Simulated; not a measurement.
# GdTiSi

Method: PBE+U (U_eff = 6 eV on Gd 4f), scalar-relativistic; collinear spin; PAW, 420 eV, 6×6×4 k-mesh, Gaussian smearing of 0.05 eV. The datasets are the program's generated set soft_2.

```
Gd Ti Si
1.0
     4.06114    0.00000    0.00000
     0.00000    4.06114    0.00000
     0.00000    0.00000    7.64097
Gd Ti Si
2 2 2
Direct
  0.50000 0.00000 0.65071
  0.00000 0.50000 0.34929
  0.00000 0.00000 0.00000
  0.50000 0.50000 0.00000
  0.50000 0.00000 0.22862
  0.00000 0.50000 0.77138
```

The chain of runs began from a cell as deposited in COD, expanded in volume.

Magnetic state: ferromagnetic, site spin moments Gd 7.25; Ti -0.27 μB.

The cell is relaxed to zero pressure at this level.

The cell has space group P4/nmm (read at 0.01 Å). In it the stress is -0.01, -0.01, -0.01, 0.00, 0.00, 0.00 GPa and the largest force component 0.001 eV/Å. Each change below starts from this cell, without further relaxation. Stress is in GPa, positive in compression, in the order xx, yy, zz, yz, xz, xy; energies are counted from the cell above and are free energies with the smearing's entropy, which match forces and stress in a metal.

Problem. What happens when atom 2 (Gd) is moved by 0.20 Å along x?

Solution. The energy changes by 110.5 meV per cell, and the force on it along the shift is -1.098 eV/Å (−F/u = 5.49 eV/Å²). Stress: 0.11, 0.56, 0.30, 0.00, -0.83, 0.00.
| atom | Fx (eV/Å) | Fy | Fz |
| --- | --- | --- | --- |
| Gd1 | 0.200 | 0.000 | 0.050 |
| Gd2 | -1.098 | 0.000 | 0.090 |
| Ti3 | 0.083 | 0.000 | -0.022 |
| Ti4 | 0.137 | 0.000 | -0.029 |
| Si5 | 0.618 | 0.000 | -0.080 |
| Si6 | 0.061 | 0.000 | -0.010 |
In a harmonic crystal the energy would rise by −½F·u = ½ × 5.49 × 0.20² eV = 109.8 meV, which matches.

Problem. What stress follows from an engineering strain of -1 % in xy, atoms carried along?

Solution. 0.00, 0.00, 0.00, 0.00, 0.00, 0.79 GPa; the energy changes by 3.1 meV per cell.
The change of the stress over the strain gives a clamped-atom stiffness of about 79 GPa for this component.
In a harmonic crystal the energy would rise by V(½Cε² − σ₀ε), with σ₀ the stress of the unstrained cell, = 3.1 meV, which matches.

Problem. All atoms and the cell are disturbed at random:
```
CELL_PARAMETERS angstrom
4.06015 0.02696 0.04447
0.02696 4.05554 -0.00498
0.08368 -0.00936 7.58618
ATOMIC_POSITIONS crystal
Gd 0.49351 0.02643 0.64423
Gd 0.02478 0.52974 0.36269
Ti 0.97485 0.97306 0.98463
Ti 0.52063 0.48964 0.01267
Si 0.49851 0.01258 0.22561
Si 0.98772 0.46854 0.77017
```
Give the energy change, the stress and the forces.

Solution. 459.7 meV per cell; stress 0.42, 2.58, 2.06, -0.77, -2.90, -0.64 GPa.
```
atom  Fx (eV/Å)      Fy      Fz
 Gd1      0.201  -0.920   0.157
 Gd2     -0.588  -0.392  -0.584
 Ti3      1.122   0.469   0.556
 Ti4     -1.137   0.269  -0.482
 Si5      0.067  -0.304   0.346
 Si6      0.335   0.878   0.007
```

These numbers lack spin–orbit coupling. The run wasn't fully tested for a lower electronic state. Site moments are of spin, integrated over atomic spheres.

When Gd2 moves along x, most of the balancing force falls on Si5 (0.618 eV/Å) and little on Si6 (0.061 eV/Å). This follows from bond direction: the contacts to Si5 lie mostly in the plane and are stretched or compressed, whereas Si6 sits directly along z from Gd2, so that contact is only tilted. Because every periodic image moves too, 5.49 eV/Å² describes a zone-centre displacement of the sublattice, not of one isolated atom.

The same shift produces an xz stress of -0.83 GPa, so internal relaxation should soften that shear. The xy shear has no such coupling to first order in this space group, and its stiffness of about 79 GPa should therefore survive atomic relaxation.

The Gd moment reflects a half-filled 4f shell with a parallel contribution probably from 5d. The small opposite moment on Ti fits the usual antiparallel 3d–5d coupling through hybridisation. With only the ferromagnetic arrangement computed, its preference over antiferromagnetic order remains open.

Cost: 4 timed runs behind this (inputs of 6 atoms) took 25 to 82 s of wall time each, on 4 threads of Arm Neoverse V1. Launch command: `dft run input.yaml --threads 4 --pin off --max-ram 8192MiB --backend cpu --events-out ev --progress --plain --runs-dir out`. The hosts were shared with other jobs. The program was a development build.
